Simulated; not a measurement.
Superlattices of relaxed bulk AlNi (Pm-3m, 12.11 Å³/atom, gap on the mesh 0.00 eV) and AlRu in the same structure; m/n counts planes of the exchanged element, first for AlNi. Cell and atoms are relaxed, and the formation energy counts from both relaxed end members.

These are results of DFT PBE, scalar-relativistic, plane waves, PAW, not measurements.

Settings: cutoff 420 eV, Γ-centred mesh 12×12×2 on the computed 12-atom cell, Gaussian smearing of 0.10 eV; no spin polarisation.

Start (5/1 along [001]):

```xyz
12
Lattice="2.9116 0.0000 0.0000 0.0000 2.9116 0.0000 0.0000 0.0000 17.4696" Properties=species:S:1:pos:R:3 pbc="T T T"
Al    0.0000    0.0000    0.0000
Ni    1.4558    1.4558    1.4558
Al    0.0000    0.0000    2.9116
Ni    1.4558    1.4558    4.3674
Al    0.0000    0.0000    5.8232
Ni    1.4558    1.4558    7.2790
Al    0.0000    0.0000    8.7348
Ni    1.4558    1.4558   10.1906
Al    0.0000    0.0000   11.6464
Ni    1.4558    1.4558   13.1022
Al    0.0000    0.0000   14.5580
Ru    1.4558    1.4558   16.0138
```

Problem. Relax it.

Solution. The free energy falls by 6 meV/atom.

- formation energy (meV/atom): -5.5
- volume (Å³/atom): 12.40
- gap on the mesh (eV): 0

Relaxed structure:
```
CELL_PARAMETERS angstrom
2.94994 0.00000 0.00000
0.00000 2.94994 0.00000
0.00000 0.00000 17.09450
ATOMIC_POSITIONS crystal
Al 0.00000 0.00000 0.00224
Ni 0.50000 0.50000 0.08770
Al 0.00000 0.00000 0.16911
Ni 0.50000 0.50000 0.25040
Al 0.00000 0.00000 0.33390
Ni 0.50000 0.50000 0.41667
Al 0.00000 0.00000 0.49944
Ni 0.50000 0.50000 0.58294
Al 0.00000 0.00000 0.66422
Ni 0.50000 0.50000 0.74563
Al 0.00000 0.00000 0.83109
Ru 0.50000 0.50000 0.91667
```

Small energy differences in metals hang on the k mesh (about 10 mJ/m² or 1 to 2 meV/atom on the mesh of the relaxation).

Time: 41 s on 2 threads of AMD EPYC 9R45 96-Core Processor (Zen 5) (shared host), peak memory 0.83 GiB.